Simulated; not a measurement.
Runs of the program on LaS. It takes space group Fm-3m (No. 225, cubic). The conventional cell has a = 5.854 Å, b = 5.854 Å, c = 5.854 Å, α = 90.00°, β = 90.00°, γ = 90.00°. Around La (site symmetry m-3m) lie 6 S at 2.93 Å. Around S (site symmetry m-3m) lie 6 La at 2.93 Å.

| task | level | spin | cutoff (eV) | atoms under strain | points for each segment of the path | q mesh | gap on the mesh (eV) | pressure (GPa) | V0 of scaled cells (Å³/atom) | B0 (GPa) |
| --- | --- | --- | --- | --- | --- | --- | --- | --- | --- | --- |
| elastic constants | PBEsol | off | 420 | relaxed | - | - | none | -2.1 | - | - |
| band structure | r2SCAN | off | 500 | - | 14 | - | none | (a) | - | - |
| band structure | PBEsol | SOC, no magnetisation | 420 | - | 14 | - | none | -2.1 | - | - |
| density of states | PBEsol | off | 420 | - | - | - | none | -2.1 | - | - |
| equation of state | r2SCAN | off | 500 | - | - | - | - | - | 25.54 | 84 |
| band structure | LDA | off | 420 | - | 14 | - | none | -3.8 | - | - |
| phonons | PBEsol | off | 420 | - | 8 | 2 × 2 × 2 | none | - | - | - |
| equation of state | LDA | off | 420 | - | - | - | - | - | 24.00 | (b) |

Alike in all rows: potentials or basis built-in PAW; cell as given; k mesh 8 × 8 × 8; smearing fermi-dirac 0.05 eV.

**Question.** Fill in the values left out.

**Answer.** (a) 1.6; (b) 95.

Caveats: the PAW data sets come from PBE, with cores solved anew for the run's functional, which leaves a small shift of forces and pressure (some runs); the magnetic or orbital state may not be the lowest (some runs); spin-orbit coupling is left out, which moves the levels of the heavy elements (some runs); elastic constants of metals need much finer meshes, so these are rough (some runs); the PAW data sets were made with another functional, which shifts forces and pressure a little (some runs).

A k mesh can miss the band edges, and rows without SOC leave out spin-orbit coupling on La.

A gap of «none» marks a metal or a gap under the smearing width.

Cost: 8 timed runs behind this took 1.3 to 22 s of wall time each (median 10 s), on 2 threads of AMD EPYC 7R13 (Zen 3). Of these: LDA band structure (2 atoms), 2.9 s; PBEsol elastic-constant run (2 atoms), 6 s; LDA equation of state (2 atoms), 9.9 s; PBEsol phonon run, 19 s; r2SCAN equation of state (2 atoms), 20 s; PBEsol band structure with spin-orbit coupling (2 atoms), 22 s. Launch command of the longest: `dft run input.yaml --threads 2 --pin off --max-ram 5632MiB --backend cpu --events-out ev --progress --plain --runs-dir out`. Each time covers all that its run computed. The hosts were shared with other jobs. The program was a development build.
